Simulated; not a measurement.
SrNiSi: strain energy, fitted

SrNiSi, P-6m2, a = 3.999 Å, c = 4.722 Å. The structure is a Materials Project entry; whether it is the stable form wasn't checked. The program: PBE, PAW, 420 eV, Γ-centred 12×12×10 mesh on 3 atoms, Gaussian smearing 0.10 eV; no spin polarisation. Series: biaxial strain in the a-b plane, c and atoms relaxed; x is the strain in per cent. y is the free energy over the unstrained cell, V0 = 21.800 Å³/atom.

```
x (%) y (meV/atom)
 -3.0         19.79
 -2.0             ?
 -1.0          2.03
  0.0          0.00
  1.0          1.91
  2.0          7.46
  3.0         16.39
```

Problem. Fit y = c2 x² + c3 x³ to the other rows, turn c2 into a modulus, and predict the missing energy.

Solution. Least squares on the rows shown. y = 2.0079 x² − 0.063316 x³. In eV per unit strain² c2 is 20.08; M is the biaxial modulus (E = M V0 ε²): 20.08 × 160.2 / (21.800) = 148 GPa. At x = -2.0 the fit asked for gives 8.54 meV/atom. The run gave 8.46 meV/atom, so the fit is 0.08 meV/atom too high, within twice the rms miss on the fitted rows (0.04 meV/atom).

Spin polarisation was left out, and a magnetic state may lie lower.

Wall times with 3 atoms in the input, where recorded: PBE single point, 31 s; PBE cell relaxation (6 runs), 82 s to 1.9 min each. They ran on one thread (processor not recorded). This isn't a like-for-like benchmark. The program was a development build.
